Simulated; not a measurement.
# What is wrong with this input? (In2GaAs3)

Someone meant to compute In2GaAs3 with r2SCAN, plane waves and PAW and wrote this input.

```yaml
crystal:
  lattice:
    - [-2.140184, 2.140184, 9.060064]
    - [2.140184, -2.140184, 9.060064]
    - [2.140184, 2.140184, -9.060064]
  atoms:
    - { symbol: In, position: [0.336756, 0.336756, 0.0] }
    - { symbol: In, position: [0.663244, 0.663244, 0.0] }
    - { symbol: Ga, position: [0.0, 0.0, 0.0] }
    - { symbol: As, position: [0.25, 0.75, 0.5] }
    - { symbol: As, position: [0.575475, 0.075475, 0.5] }
    - { symbol: As, position: [0.924525, 0.424525, 0.5] }
basis:
  ecutwfc: 500
kpoints:
  mp_grid: { grid: [12, 12, 12] }
hamiltonian:
  xc: r2scan
scf:
  occupations: { method: gaussian, width: 0.1 }
  max_iter: 2
output:
  forces: true
  stress: true
  eigenvalues: true
```

Command:

```bash
dft run input.yaml --threads 1 --pin off --max-ram 2560MiB --backend cpu --events-out ev --progress --plain --runs-dir out
```

Output, shortened (HF is the Harris–Foulkes energy, dr2 the density residual in eV):

```text
basis.fft_grid_basis auto: the FFT boxes are laid along the combinations [[1, 0, 1], [0, 1, 1], [0, 0, 1]] of the cell's own vectors, 4.280, 4.280 and 9.552 Å long. The dense box has 32×32×72 points. Along the cell's own vectors, as sized, it would have 72×72×72, 5.06 times as many. Of the 8 symmetry operations that the crystal satisfies within crystal.symmetry.tolerance (time reversal apart …
Pseudopotential: In, paw, valence charge 13, recommended cutoff 500 eV (meta_gga)
Pseudopotential: Ga, paw, valence charge 13, recommended cutoff 500 eV (meta_gga)
Pseudopotential: As, paw, valence charge 15, recommended cutoff 500 eV (meta_gga)
Crystal: 6 atoms, lattice volume = 165.994 Å³
Basis set: ecut = 500 eV, 4169 PW (Γ), FFT grids on a1+a3, a2+a3, a3, exchange–correlation on 128×128×288 points (64 copies of the dense FFT grid, shifted against one another)
Bands: 51, of which v1, the nominal top of the filled ones, is band 42 counted from 1 (41 counted from 0)
Symmetry: 8 space group operations
Space group: I-4m2 (ITA 119), of the structure as read, at distance tolerance 5.5e-5 Å
k-points: 163 of 1728 (time reversal used)
PAW frozen core: In, regenerated for the run's functional (the file was generated under x = pbe(κ = 0.804, μ = 0.2195), c = pbe(β = 0.0667))
PAW frozen core: Ga, regenerated for the run's functional (the file was generated under x = pbe(κ = 0.804, μ = 0.2195), c = pbe(β = 0.0667))
PAW frozen core: As, regenerated for the run's functional (the file was generated under x = pbe(κ = 0.804, μ = 0.2195), c = pbe(β = 0.0667))
Initial density: superposition of atomic densities, corrected by the library's trained network
SCF iter   1: HF=-29609.918012 eV  Δρ=6.33e-3  dr2=3.18e-2  dr2_τ=1.72e-2
SCF iter   2: HF=-29609.934187 eV  Δρ=2.38e-3  dr2=6.06e-3  dr2_τ=1.69e-4
Error: did not converge after 2 iterations: dr2 = 6.06e-3 (threshold 1.00e-7), under the density mixer `msr1`, which `scf.mixing.algorithm: auto` chose by the deck's other keys (type `scf.mixing.algorithm: msr1` to keep it); raise `scf.max_iter`, which need not help a stalled SCF …
```

Problem. Which fault does the input hold?
A. A charge on a gapped cell under fixed occupations
B. Two atoms' positions swapped
C. Spin-orbit coupling without non-collinear spin
D. Too few SCF iterations allowed
E. Plain mixing at a large step in a long cell

Solution. D. The limit came before the density residual met its threshold. The cure is a higher or no limit.

Mended input, as a difference:

```diff
 scf:
-  max_iter: 2
```

The mended run converges, with a pressure of -2.34 GPa, no gap.

The mended run took 77 s on 1 thread of AMD EPYC 9R45 96-Core Processor (Zen 5) (shared host), peak memory 1.5 GiB.